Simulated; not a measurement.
Runs of the program on LuAs. It takes space group Fm-3m (No. 225, cubic). The conventional cell has a = 5.676 Å, b = 5.676 Å, c = 5.676 Å, α = 90.00°, β = 90.00°, γ = 90.00°. Around Lu (site symmetry m-3m) lie 6 As at 2.84 Å. As (site symmetry m-3m) is surrounded by 6 Lu at 2.84 Å. The cell is a database's computed one.

| task | level | spin | cell | k mesh | cutoff (eV) | points for each segment of the path | gap on the mesh (eV) | pressure (GPa) | relaxed volume (Å³/atom) |
| --- | --- | --- | --- | --- | --- | --- | --- | --- | --- |
| band structure | PBEsol | SOC, no magnetisation | as given | 6 × 6 × 6 | 420 | 14 | none | -3.1 | - |
| band structure | PBEsol | off | as given | 8 × 8 × 8 | 420 | 14 | none | (a) | - |
| relaxation of cell and atoms | RPBE | off | relaxed | 8 × 8 × 8 | 420 | - | none | 0.0 | 23.84 |
| relaxation of cell and atoms | PBEsol | off | relaxed | 8 × 8 × 8 | 420 | - | - | 0.0 | 22.08 |
| relaxation of cell and atoms | revPBE | off | relaxed | 8 × 8 × 8 | 420 | - | - | 0.0 | 23.63 |
| band structure | BLYP | off | as given | 8 × 8 × 8 | 420 | 14 | none | (b) | - |
| band structure | r2SCAN | off | as given | 8 × 8 × 8 | 500 | 14 | none | 0.0 | - |
| band structure | RPBE | off | as given | 8 × 8 × 8 | 420 | 14 | none | 3.3 | - |

Alike in all rows: potentials or basis built-in PAW; smearing fermi-dirac 0.05 eV.

Q: Estimate the missing entries.

A: (a) -2.8; (b) 4.7.

Caveats: the PAW data sets come from PBE, with cores solved anew for the run's functional, which leaves a small shift of forces and pressure; spin-orbit coupling is left out, which moves the levels of the heavy elements (some runs); the plane-wave basis is chosen anew once the cell has moved, so the energies of steps on either side of that aren't comparable (some runs).

A k mesh can miss the band edges, and rows without SOC leave out spin-orbit coupling on As, Lu.

A gap of «none» marks a metal or a gap under the smearing width.

Runs at the PBE level aren't shown here.

Timing: 8 timed runs behind this (inputs of 2 atoms) needed 2.9 to 37 s of wall time each (median 5.6 s), on 2 threads of Arm Neoverse V1. Of these: PBEsol band structure, 2.9 s; RPBE band structure, 3 s; RPBE cell relaxation, 5.6 s; PBEsol cell relaxation, 5.6 s; r2SCAN band structure, 7.5 s; PBEsol band structure with spin-orbit coupling, 37 s. Launch command: `dft run input.yaml --threads 2 --pin off --max-ram 5632MiB --backend cpu --events-out ev --progress --plain --runs-dir out`. Each time covers all that its run computed. The hosts were shared, and the program was a development build.
